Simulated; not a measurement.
The cell is Ru2Si3 (P-4c2) from a database of computed structures; cell and atoms were relaxed with r2SCAN. The symmetry is P-4c2 (No. 116, tetragonal); conventional cell a = 5.568 Å, c = 8.862 Å, 13.74 Å³ an atom. Si has 5 Ru at 2.33–2.59 Å; Si has 4 Ru at 2.30–2.60 Å; Ru has 8 Si at 2.43–2.59 Å; Ru has 6 Si at 2.30–2.59 Å; Ru has 6 Si at 2.33–2.60 Å.

```cif
data_structure
_symmetry_space_group_name_H-M 'P-4c2'
_symmetry_Int_Tables_number 116
_cell_length_a 5.5681
_cell_length_b 5.5681
_cell_length_c 8.8623
_cell_angle_alpha 90.000
_cell_angle_beta 90.000
_cell_angle_gamma 90.000
_cell_volume 274.76
loop_
_atom_site_label
_atom_site_type_symbol
_atom_site_symmetry_multiplicity
_atom_site_Wyckoff_symbol
_atom_site_fract_x
_atom_site_fract_y
_atom_site_fract_z
_atom_site_occupancy
Si1 Si 4 f 0.82854 0.82854 0.75000 1
Si2 Si 8 j 0.20370 0.64436 0.59304 1
Ru1 Ru 2 c 0.00000 0.00000 0.50000 1
Ru2 Ru 2 b 0.50000 0.50000 0.75000 1
Ru3 Ru 4 i 0.00000 0.50000 0.87252 1
```

The questions ask for values computed with a PAW code on this geometry. The values are computed, non-magnetic, and not measurements.

Given (6×6×4 mesh): The PBE gap is direct at Γ: 0.43 eV.

Question: What does PBE+SOC give for the gap (6×6×4 mesh)?

Answer: The PBE+SOC gap is direct at Γ: 0.43 eV. The gap differs by 0.00 eV from PBE's.

Question: How does the gap change from PBE to PBE0 (4×4×2)?

Answer: PBE0 gives a direct gap of 1.52 eV at Γ. The gap differs by +1.09 eV from PBE's.

Question: Order these levels by the gap that they give, smallest first.
A. PBE
B. r2SCAN
C. PBE0
D. HSE06

Answer: A (0.43 eV), B (0.52 eV), D (0.87 eV), C (1.52 eV).

Question: How strongly does the crystal screen a field with clamped ions (r2SCAN)?

Answer: The clamped-ion dielectric constant comes out as 19.2 along x and y, 20.3 along z. Born charges, averaged over directions: Si +3.90 to +4.16, Ru -6.63 to -5.48 e. The program notes that the ground state's band table doesn't vouch for all the bands that the response reads. The program warns that the response isn't settled on this k mesh.

Question: What do these levels agree on?

Answer: r2SCAN covers 20 % of the step from PBE to HSE06. Spin-orbit coupling moves the least or the direct gap by up to 0.01 eV, so it can be left out where a tenth of an eV counts. Among these functionals the gap stays direct.

Only the levels marked +SOC include spin-orbit coupling.

The meshes of the hybrids are coarse, so their gaps aren't converged to the digits shown.

Run times: 8 timed runs behind this (inputs of 20 atoms) took 6.5 s to 2.2 min of wall time each (median 27 s), on one NVIDIA H100 GPU, with 2 threads of AMD EPYC 7R13 (Zen 3). Of these: r2SCAN single point, 11 s; PBE band structure, 11 s; PBE relaxation, 21 s; r2SCAN relaxation, 32 s; PBE0 single point, 1.8 min; HSE06 single point, 2.2 min. The times give a sense of scale, and aren't a controlled comparison. The hosts were shared, so the times are rough. The program was a development build.
